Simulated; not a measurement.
# LaSb: response to strain

LaSb is deformed so: z strained by -1 % at fixed volume. What stress and forces result, by LAPW, PAW and all-electron datasets made for the crystal?

Method: DFT r²SCAN, scalar-relativistic.

## 1. The starting structure

It takes space group Fm-3m (No. 225, cubic). The conventional cell has a = 6.562 Å, b = 6.562 Å, c = 6.562 Å, α = 90.00°, β = 90.00°, γ = 90.00°. La (site symmetry m-3m) is surrounded by 6 Sb at 3.28 Å. Sb (site symmetry m-3m) has 6 La at 3.28 Å as nearest neighbours.

Coordinates:

```
La Sb
1.0
     0.00000    3.28119    3.28119
     3.28119    0.00000    3.28119
     3.28119    3.28119    0.00000
La Sb
1 1
Direct
  0.00000 0.00000 0.00000
  0.50000 0.50000 0.50000
```

Atoms are numbered in the order of the input: La1, Sb2.

## 2. After the deformation

Space group Fm-3m before, I4/mmm after.

## 3. Full-potential LAPW

input.yaml reads:

```yaml
crystal:
  lattice:
    - [0.0, 3.2977193167, 3.2483773982]
    - [3.2977193167, 0.0, 3.2483773982]
    - [3.2977193167, 3.2977193167, 0.0]
  atoms:
    - { symbol: La, position: [0.0, 0.0, 0.0] }
    - { symbol: Sb, position: [0.5, 0.5, 0.5] }
kpoints:
  mp_grid: { grid: [9, 9, 9] }
scf:
  occupations: { method: fermi_dirac, width: 0.05 }
hamiltonian:
  xc: r2scan
  pseudopotentials: { kind: all_electron, lapw: { basis_error: 0.00025 } }
output:
  forces: true
  stress: true
  eigenvalues: true
```

The log of the run, cut to the lines that bear on the results:

```text
LAPW: plane waves up to 7.045 Å⁻¹, error target 2.5e-4 eV per atom; small_component_spin mean_spin; Sb in spheres of 1.661 Å, 23 of its electrons in bands, Dirac shells []; La in spheres of 1.587 Å, 29 of its electrons in bands, Dirac shells []
[...]
Pseudopotentials: kind: all_electron
Pseudopotential: La, LAPW, valence charge 29, Koelling and Harmon's equation, gaussian nucleus
Pseudopotential: Sb, LAPW, valence charge 23, Koelling and Harmon's equation, gaussian nucleus
Functional definition: r2SCAN
[...]
Crystal: 2 atoms, lattice volume = 70.652 Å³
Basis set: ecut = 189.09853219209364 eV, 411 PW (Γ), exchange–correlation at level 3
Bands: 32, of which v1, the nominal top of the filled ones, is band 26 counted from 1 (25 counted from 0)
Symmetry: 16 space group operations
Space group: I4/mmm (ITA 139), of the structure as read, at distance tolerance 4.1e-5 Å
k-points: 75 of 729
[...]
SCF iter   1: F=—  HF=-407532.363883 eV  |F-HF|=—  |Δ(HF+E_count)|=         —  Δρ=1.82e-2  dr2=5.67e-1  dr2_τ=3.58e-2  ethr=1.09e-3  ⟨swp⟩=2.1  Hψ=15174  notcnv=0
[...]
the basis was enlarged: its passes take 4.3 MiB over the memory plan, 1 of 1 planned eigensolver slots
[...]
the estimated basis errors exceed what lapw.basis_error allows. The state is to be solved again on a larger basis, with plane waves up to 233.385 eV (189.099 eV so far)
[...]
the basis was enlarged: its passes take 2.8 MiB over the memory plan, 1 of 1 planned eigensolver slots
[...]
SCF iter   2: F=-407532.499074 eV  HF=-407532.499072 eV  |F-HF|=2.21e-6  |Δ(HF+E_count)|=   6.15e-6  Δρ=1.52e-5  dr2=2.78e-8  dr2_τ=1.67e-8  ethr=1.30e-10  ⟨swp⟩=3.0  Hψ=8420  notcnv=0
[...]
the run goes on from the SCF that solved its state again
SCF converged after 12 iterations
Free energy (F): -407532.499074 eV
[...]
E sigma→0 (E₀):  -407532.498456 eV
Entropy (-TS):   -0.001237 eV (-0.618 meV/atom)
Fermi energy:    11.984231 eV
[...]
--- Forces (eV/Å), atoms counted from 1 ---
  atom   1  La    -0.00000000     0.00000000     0.00000000
  atom   2  Sb     0.00000000     0.00000000     0.00000000
[...]
--- Stress (GPa, compression-positive) ---
       -0.523914       0.000000       0.000000
        0.000000      -0.523914       0.000000
        0.000000       0.000000       1.253918
  P = ⅓ Tr σ = 0.0687 GPa (0.687 kbar)
--- Band table (eV; the first three rows and the last of 75) ---
[...]
```

Run time: 56 s. Hardware: 1 thread, shared host.

In short: pressure 0.07 GPa; no gap.

## 4. PAW on the default files

Changes to input.yaml since step 3:

```diff
@@ -14,3 +14,3 @@
   xc: r2scan
-  pseudopotentials: { kind: all_electron, lapw: { basis_error: 0.00025 } }
+  pseudopotentials: { kind: paw }
 output:
@@ -19 +19,2 @@
   eigenvalues: true
+  efg: { contact_densities: true }
```

The log of the run, cut to the lines that bear on the results:

```text
Sb, La: output.efg is read without spin–orbit coupling, which moves field gradients at and beside such atoms by some per cent and up to a factor of two; PAW files take it under magnetization.noncollinear and magnetization.spin_orbit
[...]
Pseudopotentials: kind: paw
Pseudopotential: La, paw, valence charge 11, recommended cutoff 500 eV (meta_gga)
Pseudopotential: Sb, paw, valence charge 15, recommended cutoff 500 eV (meta_gga)
Functional definition: r2SCAN
[...]
Crystal: 2 atoms, lattice volume = 70.652 Å³
Basis set: ecut = 500 eV, 1819 PW (Γ), exchange–correlation on 144×144×144 points (64 copies of the dense FFT grid, shifted against one another)
Bands: 17, of which v1, the nominal top of the filled ones, is band 13 counted from 1 (12 counted from 0)
Symmetry: 16 space group operations
Space group: I4/mmm (ITA 139), of the structure as read, at distance tolerance 4.1e-5 Å
[...]
  atom   1  La    -0.00000000     0.00000000     0.00000000
  atom   2  Sb     0.00000000     0.00000000    -0.00000000
[...]
--- Stress (GPa, compression-positive) ---
       -0.538582       0.000000       0.000000
        0.000000      -0.538582       0.000000
        0.000000       0.000000       1.237310
  P = ⅓ Tr σ = 0.0534 GPa (0.534 kbar)
--- PAW observables at the nuclei: V_zz in 10²¹ V/m², potentials from the cell's mean, atoms counted from 1 ---
  atom   1  La V_zz =    -1.970971   η = 0.0000   by run symmetry: allowed
            electrostatic potential = -9873.132206 V   contact ρ = 2245795.398316 e/Å³
  atom   2  Sb V_zz =    -1.776099   η = 0.0000   by run symmetry: allowed
            electrostatic potential = -8411.150053 V   contact ρ = 1349209.358151 e/Å³
--- Band table (eV; the first three rows and the last of 75) ---
  k-point 0: bands = ["-24.5481", "-19.0609", "-19.0604", "-19.0326", "-19.0313", "-19.0313", "-7.7289", "-7.7266", "-7.7266", "-0.0017", "9.3566", "9.3566", "9.3990", "10.6903", "10.6903", "10.7937", "11.2634"]
[...]
```

Run time: 17 s. Hardware: 1 thread, shared host.

Read from it: pressure 0.05 GPa; no gap; Vzz La1 -1.97 (η = 0.00), Sb2 -1.78 (η = 0.00) (10²¹ V/m²).

## 5. Datasets made for this crystal

Changes to input.yaml since step 4:

```diff
@@ -14,3 +14,3 @@
   xc: r2scan
-  pseudopotentials: { kind: paw }
+  pseudopotentials: { kind: all_electron, datasets: crystal }
 output:
```

The log of the run, cut to the lines that bear on the results:

```text
[...]
Sb, La: output.efg is read without spin–orbit coupling, which moves field gradients at and beside such atoms by some per cent and up to a factor of two; PAW files take it under magnetization.noncollinear and magnetization.spin_orbit
[...]
Pseudopotentials: kind: all_electron
Pseudopotential: La, paw, valence charge 11, recommended cutoff 260 eV (normal), Koelling and Harmon's equation, gaussian nucleus
Pseudopotential: Sb, paw, valence charge 15, recommended cutoff 260 eV (normal), Koelling and Harmon's equation, gaussian nucleus
Functional definition: r2SCAN
[...]
Crystal: 2 atoms, lattice volume = 70.652 Å³
Basis set: ecut = 260 eV, 661 PW (Γ), exchange–correlation on 108×108×108 points (27 copies of the dense FFT grid, shifted against one another)
Bands: 17, of which v1, the nominal top of the filled ones, is band 13 counted from 1 (12 counted from 0)
[...]
--- Forces (eV/Å), atoms counted from 1 ---
  atom   1  La    -0.00000000     0.00000000     0.00000000
  atom   2  Sb     0.00000000     0.00000000     0.00000000
[...]
--- Stress (GPa, compression-positive) ---
       -0.522249       0.000000       0.000000
        0.000000      -0.522249       0.000000
        0.000000       0.000000       1.255493
  P = ⅓ Tr σ = 0.0703 GPa (0.703 kbar)
--- PAW observables at the nuclei: V_zz in 10²¹ V/m², potentials from the cell's mean, atoms counted from 1 ---
  atom   1  La V_zz =    -2.004101   η = -0.0000   by run symmetry: allowed
            electrostatic potential = -9873.797976 V   contact ρ = 2242692.172845 e/Å³
  atom   2  Sb V_zz =    -1.834819   η = 0.0000   by run symmetry: allowed
            electrostatic potential = -8411.102453 V   contact ρ = 1347660.316249 e/Å³
--- Band table (eV; the first three rows and the last of 75) ---
  k-point 0: bands = ["-21.8272", "-16.3649", "-16.3640", "-16.3366", "-16.3356", "-16.3356", "-5.0118", "-5.0091", "-5.0091", "2.7139", "12.0770", "12.0770", "12.1194", "13.4039", "13.4039"]
[...]
```

Wall time 32 s (1 thread, shared host).

Result: pressure 0.07 GPa; no gap; Vzz La1 -2.00 (η = 0.00), Sb2 -1.83 (η = 0.00) (10²¹ V/m²).

## 6. Side by side

Stress (GPa, compression positive):

| method | xx | yy | zz | yz | xz | xy |
| --- | --- | --- | --- | --- | --- | --- |
| LAPW | -0.52 | -0.52 | 1.25 | 0.00 | 0.00 | 0.00 |
| PAW | -0.54 | -0.54 | 1.24 | 0.00 | 0.00 | 0.00 |
| crystal datasets | -0.52 | -0.52 | 1.26 | 0.00 | 0.00 | 0.00 |

| method | pressure (GPa) | Vzz La1 (10²¹ V/m²) | Vzz Sb2 (10²¹ V/m²) | SCF cycles, all passes | time |
| --- | --- | --- | --- | --- | --- |
| LAPW | 0.07 | – | – | 12 | 56 s |
| PAW | 0.05 | -1.97 | -1.78 | 7 | 17 s |
| crystal datasets | 0.07 | -2.00 | -1.83 | 12 | 32 s |

## 7. Results

| quantity | value |
| --- | --- |
| pressure | LAPW 0.07, PAW 0.05, crystal datasets 0.07 GPa |
| largest shear or deviatoric stress (LAPW) | 1.19 GPa |

The largest part of the stress beyond the pressure is 1.19 GPa in size, in the zz component; the atoms are carried along and not relaxed. No run of the undeformed cell stands beside it, so the pressure holds what the given cell had before the change. PAW: stress within 0.02 GPa of LAPW. Crystal datasets: stress within 0.01 GPa of LAPW. Spin-orbit coupling is left out, though the cell holds La; in elements this heavy it can shift bands and gaps by tenths of an eV.
